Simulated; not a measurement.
Structure from Materials Project entry mp-429 (possibly hypothetical), not relaxed further.

An input for ZnNi: DFT, r2SCAN, PAW with the program's default frozen-core files, scalar-relativistic. The PAW files were made with PBE; their cores are remade for this functional.

Command: `dft run input.yaml --threads 1 --pin off --max-ram 2048MiB --backend cpu --events-out ev --progress --plain --runs-dir out` The run took 35 s on 1 thread of Arm Neoverse V1, on a shared host.

```yaml
crystal:
  lattice:
    - [2.6965751011, 0.0, 0.0]
    - [0.0, 2.6965751011, 0.0]
    - [0.0, 0.0, 3.18195338]
  atoms:
    - { symbol: Zn, position: [0.5, 0.5, 0.5] }
    - { symbol: Ni, position: [0.0, 0.0, 0.0] }
kpoints:
  mp_grid: { grid: [12, 12, 10] }
  band_path:
    path:
      - [0.0, 0.0, 0.0]
      - [0.0, 0.5, 0.0]
      - [0.5, 0.5, 0.0]
      - [0.0, 0.0, 0.0]
      - [0.0, 0.0, 0.5]
      - [0.0, 0.5, 0.5]
      - [0.5, 0.5, 0.5]
      - [0.0, 0.0, 0.5]
      - [0.0, 0.5, 0.0]
    npoints: 14
scf:
  occupations: { method: fermi_dirac, width: 0.03 }
hamiltonian:
  xc: r2scan
  pseudopotentials: { kind: paw }
output:
  forces: true
  stress: true
  eigenvalues: true
  efg: { contact_densities: true }
  populations: true
  bader: true
  dos: { projected: true, de: 0.2, e_range: [-14, 8] }
  write_density: true
  write_potential: true
  elf: true
  volumetric_format: npy
```

Set-up and iterations as logged by the program (the results part is left out, to be predicted):

```
Engine: dft
Pseudopotentials: kind: paw
Pseudopotential: Zn, paw, valence charge 12, recommended cutoff 500 eV (meta_gga)
Pseudopotential: Ni, paw, valence charge 18, recommended cutoff 500 eV (meta_gga)
Functional definition: r2SCAN
  parameter k0 = 0.174
  parameter k1 = 0.065
  parameter a1 = 4.9479
  exchange = r2scan_x(k0 = k0, k1 = k1, a1 = a1)
  correlation = r2scan_c
Crystal: 2 atoms, lattice volume = 23.138 Å³
Basis set: ecut = 500 eV, 575 PW (Γ), exchange–correlation on 80×80×96 points (64 copies of the dense FFT grid, shifted against one another)
Bands: 19, of which v1, the nominal top of the filled ones, is band 15 counted from 1 (14 counted from 0)
Symmetry: 16 space group operations
Space group: P4/mmm (ITA 123), of the structure as read, at distance tolerance 2.8e-5 Å
k-points: 168 of 1440
Non-local potential: Zn, projectors of the file, l = 0: 2, l = 1: 2, l = 2: 3, l = 3: 1
Non-local potential: Ni, projectors of the file, l = 0: 3, l = 1: 2, l = 2: 3, l = 3: 1
PAW form: soft (Blöchl's): semilocal exchange-correlation on the pseudo side does not see the compensation charge
PAW frozen core: Zn, regenerated for the run's functional (the file was generated under x = pbe(κ = 0.804, μ = 0.2195149727645171), c = pbe(β = 0.06672455060314922))
PAW frozen core: Ni, regenerated for the run's functional (the file was generated under x = pbe(κ = 0.804, μ = 0.2195149727645171), c = pbe(β = 0.06672455060314922))
PAW one-centre angular grid: Zn, 590 points (default); XC on 261 of its mesh's 2673 points in the sphere
PAW one-centre angular grid: Ni, 590 points (default); XC on 160 Gauss nodes
Initial density: superposition of atomic densities (neutral atoms: chi_scale 0, normalization atom), corrected by the library's trained network
Initial wavefunctions: pseudopotential atomic-orbital guess
Functional: x = r2scan, c = r2scan; τ floored in thin density (d = 2e-4 eV/Å³)
SCF iter   1: F=—  HF=-9171.413103 eV  |F-HF|=—  |Δ(HF+E_count)|=         —  Δρ=2.43e-2  dr2=7.22e-2  dr2_τ=4.34e-2  ethr=1.77e-3  ⟨swp⟩=5.8  Hψ=15580  notcnv=0
SCF iter   2: F=—  HF=-9171.482367 eV  |F-HF|=—  |Δ(HF+E_count)|=   6.93e-2  Δρ=2.44e-2  dr2=8.77e-2  dr2_τ=5.85e-4  ethr=2.41e-4  ⟨swp⟩=3.0  Hψ=8052  notcnv=0  defer=19
SCF iter   3: F=—  HF=-9171.473028 eV  |F-HF|=—  |Δ(HF+E_count)|=   9.34e-3  Δρ=1.79e-2  dr2=5.06e-2  dr2_τ=1.81e-4  ethr=2.41e-4  ⟨swp⟩=3.3  Hψ=5710  notcnv=0  defer=19
SCF iter   4: F=—  HF=-9171.468136 eV  |F-HF|=—  |Δ(HF+E_count)|=   4.89e-3  Δρ=7.76e-3  dr2=8.71e-3  dr2_τ=8.53e-5  ethr=1.69e-4  ⟨swp⟩=2.0  Hψ=5153  notcnv=0  defer=19
SCF iter   5: F=—  HF=-9171.467566 eV  |F-HF|=—  |Δ(HF+E_count)|=   5.71e-4  Δρ=5.10e-4  dr2=2.35e-5  dr2_τ=3.91e-6  ethr=2.90e-5  ⟨swp⟩=2.0  Hψ=4153  notcnv=0  defer=19
SCF iter   6: F=—  HF=-9171.467585 eV  |F-HF|=—  |Δ(HF+E_count)|=   1.91e-5  Δρ=1.48e-4  dr2=1.37e-6  dr2_τ=1.37e-7  ethr=7.85e-8  ⟨swp⟩=2.2  Hψ=5789  notcnv=0  defer=19
SCF iter   7: F=—  HF=-9171.467586 eV  |F-HF|=—  |Δ(HF+E_count)|=   1.72e-6  Δρ=2.94e-5  dr2=9.33e-8  dr2_τ=1.12e-8  ethr=3.33e-10  ⟨swp⟩=9.5  Hψ=27178  notcnv=0
SCF iter   8: F=-9171.467586 eV  HF=-9171.467586 eV  |F-HF|=2.43e-8  |Δ(HF+E_count)|=   3.88e-8  Δρ=1.30e-5  dr2=1.32e-8  dr2_τ=1.18e-9  ethr=3.11e-10  ⟨swp⟩=8.9  Hψ=22196  notcnv=0
```

Spin polarisation is left out, and whether a magnetic state lies lower isn't shown here.

**Question.** What pressure will this run report?

**Answer.** -0.15 GPa (positive in compression).

**Question.** Is there a band gap?

**Answer.** none: bands cross the Fermi level, a metal.
